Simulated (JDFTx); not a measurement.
Set up this calculation in JDFTx 1.7.0 (patched build), as the native input.

```yaml
Task: band structure
Functional: PBEsol
Potentials_or_basis: PseudoDojo-SR-PBEsol-0.4.1-standard
Cutoff: 952 eV
Density_cutoff: 7619 eV
k_mesh: 7 × 7 × 4
Occupations: fermi-dirac, width 0.05 eV
Spin: no spin polarisation
Band_ratio_of_the_Davidson_solver: 1.3
Bands: 25
Density_cutoff_over_wavefunction_cutoff: 8
Max_SCF_steps: 30
SCF_threshold_on_the_energy: 1e-06 Ha
Solver_of_the_electrons: minimize
Further_solve_for_the_empty_bands: no
Start: density of an earlier self-consistent run, held fixed
Path: G-M-K-G-A-L-H-A-L-M-K-H
```

The system is InP.

```
CELL_PARAMETERS angstrom
4.16811 0.00000 0.00000
-2.08406 3.60969 0.00000
0.00000 0.00000 6.83999
ATOMIC_POSITIONS crystal
In 0.33333 0.66667 0.00020
In 0.66667 0.33333 0.50020
P 0.33333 0.66667 0.37480
P 0.66667 0.33333 0.87480
```

Measurements of this composition are mostly on another form, of space group No. 216.

The input as run:

bands.in

```
lattice Hexagonal 7.8765875919 12.9257079275
coords-type Lattice
ion In     0.3333333333     0.6666666667     0.0001962500 1
ion In     0.6666666667     0.3333333333     0.5001962500 1
ion P      0.3333333333     0.6666666667     0.3748047500 1
ion P      0.6666666667     0.3333333333     0.8748047500 1

ion-species pseudo/In.upf
ion-species pseudo/P.upf
elec-cutoff 35 280
elec-ex-corr gga-PBEsol
elec-smearing Fermi 0.0018374661
elec-n-bands 25
electronic-minimize nIterations 30 energyDiffThreshold 1e-06
davidson-band-ratio 1.3
forces-output-coords Cartesian
include path.kpoints
symmetries none
fix-electron-density run.$VAR

dump-name bands.$VAR
dump End Ecomponents EigStats BandEigs Kpoints Forces
```

path.kpoints

```
kpoint +0.0000000000 +0.0000000000 +0.0000000000 0.020000000000
kpoint +0.0833333333 +0.0000000000 +0.0000000000 0.020000000000
kpoint +0.1666666667 +0.0000000000 +0.0000000000 0.020000000000
kpoint +0.2500000000 +0.0000000000 +0.0000000000 0.020000000000
kpoint +0.3333333333 +0.0000000000 +0.0000000000 0.020000000000
kpoint +0.4166666667 +0.0000000000 +0.0000000000 0.020000000000
kpoint +0.5000000000 +0.0000000000 +0.0000000000 0.020000000000
kpoint +0.4444444444 +0.1111111111 +0.0000000000 0.020000000000
kpoint +0.3888888889 +0.2222222222 +0.0000000000 0.020000000000
kpoint +0.3333333333 +0.3333333333 +0.0000000000 0.020000000000
kpoint +0.2916666667 +0.2916666667 +0.0000000000 0.020000000000
kpoint +0.2500000000 +0.2500000000 +0.0000000000 0.020000000000
kpoint +0.2083333333 +0.2083333333 +0.0000000000 0.020000000000
kpoint +0.1666666667 +0.1666666667 +0.0000000000 0.020000000000
kpoint +0.1250000000 +0.1250000000 +0.0000000000 0.020000000000
kpoint +0.0833333333 +0.0833333333 +0.0000000000 0.020000000000
kpoint +0.0416666667 +0.0416666667 +0.0000000000 0.020000000000
kpoint +0.0000000000 +0.0000000000 +0.0000000000 0.020000000000
kpoint +0.0000000000 +0.0000000000 +0.1666666667 0.020000000000
kpoint +0.0000000000 +0.0000000000 +0.3333333333 0.020000000000
kpoint +0.0000000000 +0.0000000000 +0.5000000000 0.020000000000
kpoint +0.0714285714 +0.0000000000 +0.5000000000 0.020000000000
kpoint +0.1428571429 +0.0000000000 +0.5000000000 0.020000000000
kpoint +0.2142857143 +0.0000000000 +0.5000000000 0.020000000000
kpoint +0.2857142857 +0.0000000000 +0.5000000000 0.020000000000
kpoint +0.3571428571 +0.0000000000 +0.5000000000 0.020000000000
kpoint +0.4285714286 +0.0000000000 +0.5000000000 0.020000000000
kpoint +0.5000000000 +0.0000000000 +0.5000000000 0.020000000000
kpoint +0.4583333333 +0.0833333333 +0.5000000000 0.020000000000
kpoint +0.4166666667 +0.1666666667 +0.5000000000 0.020000000000
kpoint +0.3750000000 +0.2500000000 +0.5000000000 0.020000000000
kpoint +0.3333333333 +0.3333333333 +0.5000000000 0.020000000000
kpoint +0.2962962963 +0.2962962963 +0.5000000000 0.020000000000
kpoint +0.2592592593 +0.2592592593 +0.5000000000 0.020000000000
kpoint +0.2222222222 +0.2222222222 +0.5000000000 0.020000000000
kpoint +0.1851851852 +0.1851851852 +0.5000000000 0.020000000000
kpoint +0.1481481481 +0.1481481481 +0.5000000000 0.020000000000
kpoint +0.1111111111 +0.1111111111 +0.5000000000 0.020000000000
kpoint +0.0740740741 +0.0740740741 +0.5000000000 0.020000000000
kpoint +0.0370370370 +0.0370370370 +0.5000000000 0.020000000000
kpoint +0.0000000000 +0.0000000000 +0.5000000000 0.020000000000
kpoint +0.5000000000 +0.0000000000 +0.5000000000 0.020000000000
kpoint +0.5000000000 +0.0000000000 +0.3333333333 0.020000000000
kpoint +0.5000000000 +0.0000000000 +0.1666666667 0.020000000000
kpoint +0.5000000000 +0.0000000000 +0.0000000000 0.020000000000
kpoint +0.3333333333 +0.3333333333 +0.0000000000 0.020000000000
kpoint +0.3333333333 +0.3333333333 +0.1250000000 0.020000000000
kpoint +0.3333333333 +0.3333333333 +0.2500000000 0.020000000000
kpoint +0.3333333333 +0.3333333333 +0.3750000000 0.020000000000
kpoint +0.3333333333 +0.3333333333 +0.5000000000 0.020000000000
```

Potentials or basis: PseudoDojo-SR-PBEsol-0.4.1-standard.

Run with:

```sh
$ jdftx -c 1 -i bands.in -o bands.out
```

It gave:

```yaml
Band_gap_along_the_path: 0.55 eV, direct
```

Caveat: spin-orbit coupling is left out, which moves the levels of the heavy elements.

It took 2.5 min on 1 thread of Arm Neoverse V1, on a shared host, peak memory 0.22 GiB.
